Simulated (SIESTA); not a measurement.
Crystal: SrC2.

```xyz
3
Lattice="-2.0572 2.0572 3.3830 2.0572 -2.0572 3.3830 2.0572 2.0572 -3.3830" Properties=species:S:1:pos:R:3 pbc="T T T"
Sr    0.0000    0.0000    0.0000
C     0.0000    0.0000    3.9784
C     0.0000    0.0000    2.7876
```

Base run:

```yaml
Program: SIESTA 5.4.2
Functional: PBEsol
Potentials_or_basis: PseudoDojo 0.4 standard (PBEsol files)
Basis: DZP (energy shift 0.003 Ry; two zetas on semicore shells; d shell added on Sr)
Grid_cutoff: 500 Ry
Energy_shift: 0.003 Ry
k_mesh: 9 × 9 × 9
Occupations: fermi-dirac, width 0.05 eV
Spin: no spin polarisation
```

Its results: band gap on the k mesh 1.87 eV, indirect (least direct gap 2.63 eV); pressure 9.5 GPa; largest force 10.784 eV/Å.

Question: The run is repeated on the same cell with these changes: functional from PBEsol to BLYP; potentials or basis from PseudoDojo 0.4 standard (PBEsol files) to PseudoDojo 0.4 standard (PBE files). What comes out?

Answer: Band gap on the k mesh 2.15 eV, indirect (least direct gap 2.88 eV); pressure 13.1 GPa; largest force 10.310 eV/Å.

Caveats: the basis of atomic orbitals isn't converged, which shifts pressures, moduli and gaps; an odd mesh through Γ misses points on the zone boundary, where band edges often lie (some runs); forces of over 1 eV/Å show positions far from the minimum, so gaps and moduli don't describe the material at rest (some runs); the potentials were made for another functional, which shifts forces and pressure (some runs).

Not every run made on this cell is shown here.

Wall-clock times with 3 atoms in the input: PBEsol single point, 32 s on one thread of Arm Neoverse V2; BLYP band structure, 95 s on one thread of Intel Xeon at 2.5 GHz (Skylake/Cascade Lake). Launch command: `siesta < SrC2.fdf > SrC2.out 2>&1`. The times give a sense of scale, and aren't a controlled comparison. The hosts were shared, so the times are rough.
